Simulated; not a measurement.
# In2Te3 (R-3m): electronic heat capacity and spin susceptibility from the density of states

Level of theory: DFT PBE, scalar-relativistic, plane waves, PAW.

Cutoff 420 eV; k points 9×9×9 on the computed 5-atom cell (Γ-centred); Gaussian smearing, width 0.10 eV; no spin polarisation.

Relaxed cell: R-3m, a = 4.342 Å, b = 4.342 Å, c = 29.324 Å, α = 90.00°, β = 90.00°, γ = 120.00°, 5 atoms in the primitive cell. Whether it is the stable form of this composition wasn't checked.

The density of states at the Fermi level is 1.174 states/eV in the cell of 5 atoms (1 formula unit; both spins, tetrahedra on a 14×14×14 mesh).

What Sommerfeld coefficient and Pauli susceptibility does this give?

Per formula unit N(E_F) = 1.174 states/eV. γ = (π²/3) k_B² N(E_F) N_A = 2.357 mJ/(mol K²) per state/eV, so γ = 2.8 mJ/(mol K²), a mole of formula units. χ_P = μ_B² N(E_F) N_A = 3.23×10⁻⁵ emu/mol per state/eV gives 3.8×10⁻⁵ emu/mol. This is the bare band result: a measured γ of the same phase is as a rule larger by a factor 1 + λ from phonons and spin fluctuations, the spin part of χ is larger by the Stoner factor, and a measured χ also holds orbital and core terms. N(E_F) at one energy is sensitive to the mesh where the density of states has sharp peaks.

Spin-orbit coupling is left out, which matters for the bands of heavy elements.

Cost: 1 run of about 1.4 core-minutes, on AMD EPYC 9R45 (Zen 5) (shared hosts).